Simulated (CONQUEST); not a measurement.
GaIr under changes of volume

One of the cells (13.554 Å³/atom); the others are scaled copies at fixed shape and fractional positions:

```
Ir Ga
1.0
     3.00400    0.00000    0.00000
     0.00000    3.00400    0.00000
     0.00000    0.00000    3.00400
Ir Ga
1 1
Direct
  0.50000 0.50000 0.50000
  0.00000 0.00000 0.00000
```

| Item | Value |
| --- | --- |
| Program | CONQUEST 1.3 |
| Functional | PBE |
| Potentials or basis | PseudoDojo NC PBE, DZP, grid of 32 × 32 × 32 points |
| k mesh | 9 × 9 × 9 |
| Occupations | fermi-dirac, width 0.05 eV |
| Spin | no spin polarisation |

| volume (Å³/atom) | energy over the lowest point (meV/atom) | pressure (GPa) |
| --- | --- | --- |
| 12.741 | 187.76 | 37.8 |
| 13.012 | 129.76 | 31.3 |
| 13.283 | 83.56 | 23.3 |
| 13.554 | 49.83 | 17.5 |
| 13.825 | ? | ? |
| 14.096 | 7.97 | 6.7 |
| 14.367 | 0.00 | 2.8 |

Problem. What does the run at 13.825 Å³/atom give?

Solution. Energy over the lowest point 23.91 meV/atom; pressure 12.4 GPa.

Worked out: A Birch-Murnaghan fit of order 3 (a polynomial in V^(-2/3)) to the other rows has its minimum at 14.56 Å³/atom, just outside them, with B0 = V·E''(V) = 202 GPa and B' = 5.2. It gives 24.44 meV/atom at 13.825 Å³/atom, against the run's 23.91, and -dE/dV = 12.0 GPa, against 12.4.

Energies are extrapolated to zero smearing.

Caveats: the basis of atomic orbitals isn't converged, which shifts pressures, moduli and gaps.

Cost: 7 timed runs behind this (PBE equation of state) needed 2.2 to 3 min of wall time each (median 2.9 min), on one thread of Intel Xeon 6975P-C (Granite Rapids). Launch command: `OMP_NUM_THREADS=1 Conquest`. The hosts were shared with other jobs, which can slow a run.
